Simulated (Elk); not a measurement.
Band table of YMg

```
cell (Å)
  3.7890 0.0000 0.0000
  0.0000 3.7890 0.0000
  0.0000 0.0000 3.7890
atom  nuclear charge  fractional position
  1  39.00  0.5000 0.5000 0.5000
  2  12.00  0.0000 0.0000 0.0000
```

The cell is entry 1537659 of the Crystallography Open Database, unrelaxed.

Computed with Elk 11.2.3 (with local patches); functional PBE, scalar-relativistic. Settings: a Γ-centred 8×8×8 k mesh, Fermi–Dirac smearing of 0.054 eV, R·Kmax = 7.5, lmax = 8, sphere radii Y 2.86, Mg 2.42 bohr, no spin polarisation. Methods: all-electron APW+lo with Dirac cores.

Elk's basis wasn't converged run by run.

Path points, in fractions of the reciprocal vectors: Γ (0.000, 0.000, 0.000), X (0.000, 0.500, 0.000), M (0.500, 0.500, 0.000), R (0.500, 0.500, 0.500). The distance column jumps between branches of the path. Levels in eV from the Fermi level; bands 6 to 17, counted from the lowest band of the run. The gap is zero.

```
# k(1/Å) point b6 b7 b8 b9 b10 b11 b12 b13 b14 b15 b16 b17
0.000 Γ -22.71 -22.71 -22.71 -5.60 -0.22 -0.22 3.55 3.55 3.55 4.70 4.70 4.70
0.138 - -22.73 -22.71 -22.71 -5.51 -0.23 -0.18 3.23 3.23 3.57 4.43 5.07 5.07
0.276 - -22.76 -22.71 -22.71 -5.25 -0.34 -0.06 2.71 2.71 3.61 3.97 5.74 5.74
0.415 - -22.81 -22.71 -22.71 -4.83 -0.67 0.11 2.23 2.23 3.68 3.81 6.46 6.46
0.553 - -22.86 -22.70 -22.70 -4.28 -1.28 0.31 1.87 1.87 3.75 4.08 6.53 7.18
0.691 - -22.89 -22.70 -22.70 -3.61 -2.05 0.48 1.65 1.65 3.80 4.57 6.01 7.82
0.829 X -22.90 -22.70 -22.70 -2.93 -2.77 0.54 1.57 1.57 3.82 4.84 5.82 8.14
0.967 - -22.90 -22.71 -22.70 -2.83 -2.75 0.59 1.40 1.60 3.64 4.85 6.07 7.62
1.106 - -22.89 -22.74 -22.69 -2.71 -2.54 0.70 1.02 1.69 3.24 4.84 6.65 6.73
1.244 - -22.89 -22.79 -22.69 -2.65 -2.09 0.61 0.79 1.82 2.80 4.81 6.01 7.15
1.382 - -22.88 -22.83 -22.69 -2.59 -1.53 0.27 0.72 1.97 2.44 4.75 5.66 7.05
1.520 - -22.88 -22.86 -22.68 -2.54 -0.90 0.05 0.38 2.09 2.21 4.78 5.61 6.83
1.658 M -22.87 -22.87 -22.68 -2.53 -0.40 -0.02 -0.02 2.14 2.14 4.82 5.64 6.75
1.796 - -22.87 -22.87 -22.68 -2.56 -0.84 -0.03 0.42 2.13 2.18 4.77 5.59 6.85
1.934 - -22.86 -22.85 -22.69 -2.79 -1.13 -0.05 0.88 2.12 2.29 4.67 5.42 7.17
2.072 - -22.84 -22.83 -22.69 -3.33 -0.96 -0.07 1.15 2.15 2.47 4.59 5.25 7.55
2.210 - -22.81 -22.80 -22.70 -3.98 -0.56 -0.11 1.29 2.24 2.70 4.55 5.15 7.75
2.348 - -22.78 -22.77 -22.70 -4.58 -0.22 -0.15 1.54 2.42 2.96 4.57 5.11 7.26
2.486 - -22.75 -22.75 -22.71 -5.06 -0.18 -0.12 2.10 2.71 3.21 4.62 5.04 6.30
2.624 - -22.73 -22.73 -22.71 -5.40 -0.21 -0.17 2.84 3.09 3.42 4.67 4.91 5.44
2.762 - -22.72 -22.72 -22.71 -5.58 -0.22 -0.22 3.45 3.47 3.53 4.70 4.74 4.81
2.831 Γ -22.71 -22.71 -22.71 -5.60 -0.22 -0.22 3.55 3.55 3.55 4.70 4.70 4.70
2.899 - -22.72 -22.72 -22.72 -5.58 -0.22 -0.22 3.44 3.51 3.51 4.74 4.74 4.78
3.036 - -22.72 -22.72 -22.72 -5.41 -0.18 -0.18 2.86 3.21 3.21 4.96 4.96 5.12
3.173 - -22.74 -22.73 -22.73 -5.07 -0.12 -0.12 2.17 2.77 2.77 5.28 5.28 5.47
3.310 - -22.76 -22.75 -22.75 -4.59 -0.05 -0.05 1.57 2.30 2.30 5.60 5.60 5.77
3.446 - -22.78 -22.77 -22.77 -4.00 -0.04 -0.04 1.14 1.92 1.92 5.88 5.88 5.98
3.583 - -22.80 -22.79 -22.79 -3.35 -0.16 -0.16 0.94 1.78 1.78 5.82 6.08 6.08
3.720 - -22.82 -22.81 -22.81 -2.72 -0.43 -0.43 1.06 1.92 1.92 5.00 6.15 6.15
3.857 - -22.83 -22.83 -22.83 -2.16 -0.73 -0.73 1.50 2.26 2.26 3.93 6.00 6.00
3.993 - -22.84 -22.84 -22.84 -1.70 -0.99 -0.99 2.21 2.70 2.70 2.98 5.62 5.62
4.130 - -22.85 -22.85 -22.85 -1.35 -1.16 -1.16 2.23 3.02 3.16 3.16 5.17 5.17
4.267 R -22.85 -22.85 -22.85 -1.21 -1.21 -1.21 1.97 3.39 3.39 3.39 4.92 4.92
4.405 - -22.85 -22.85 -22.85 -1.35 -1.16 -1.15 2.24 2.95 3.08 3.32 5.01 5.29
4.543 - -22.86 -22.83 -22.83 -1.67 -1.03 -0.98 2.15 2.52 2.85 3.20 5.08 6.01
4.681 - -22.87 -22.81 -22.81 -2.01 -1.00 -0.70 1.59 1.98 2.77 3.94 5.06 6.78
4.819 - -22.87 -22.79 -22.78 -2.30 -1.30 -0.31 1.51 1.60 2.46 5.01 5.03 7.45
4.957 - -22.88 -22.76 -22.75 -2.51 -1.83 0.16 1.13 2.09 2.15 4.95 6.19 7.56
5.095 - -22.89 -22.73 -22.73 -2.65 -2.33 0.68 0.84 1.88 2.77 4.89 6.98 7.31
5.233 - -22.90 -22.71 -22.71 -2.73 -2.71 0.65 1.18 1.69 3.40 4.86 6.33 7.73
5.371 - -22.90 -22.70 -22.70 -2.90 -2.76 0.56 1.52 1.58 3.77 4.85 5.89 8.07
5.440 X -22.90 -22.70 -22.70 -2.93 -2.77 0.54 1.57 1.57 3.82 4.84 5.82 8.14
6.612 R -22.85 -22.85 -22.85 -1.21 -1.21 -1.21 1.97 3.39 3.39 3.39 4.92 4.92
6.740 - -22.85 -22.85 -22.84 -1.34 -1.16 -1.16 2.20 2.84 3.33 3.33 4.92 5.25
6.867 - -22.86 -22.86 -22.82 -1.62 -1.01 -1.01 1.92 2.80 3.16 3.16 4.90 5.57
6.995 - -22.86 -22.86 -22.78 -1.94 -0.79 -0.79 1.06 2.91 2.91 3.63 4.87 5.67
7.122 - -22.87 -22.87 -22.74 -2.22 -0.51 -0.51 0.36 2.62 2.62 4.60 4.85 5.68
7.250 - -22.87 -22.87 -22.70 -2.41 -0.23 -0.23 -0.12 2.34 2.34 4.83 5.63 5.66
7.377 - -22.88 -22.88 -22.69 -2.51 -0.37 -0.05 -0.05 2.16 2.16 4.82 5.65 6.55
7.441 M -22.87 -22.87 -22.68 -2.53 -0.40 -0.02 -0.02 2.14 2.14 4.82 5.64 6.75
```

Run time: the Elk run behind this (2 atoms in its input) took 12 s (wall time) on one thread of Arm Neoverse V2. The command was `OMP_NUM_THREADS=1 elk`. The host was shared, so the time is rough.
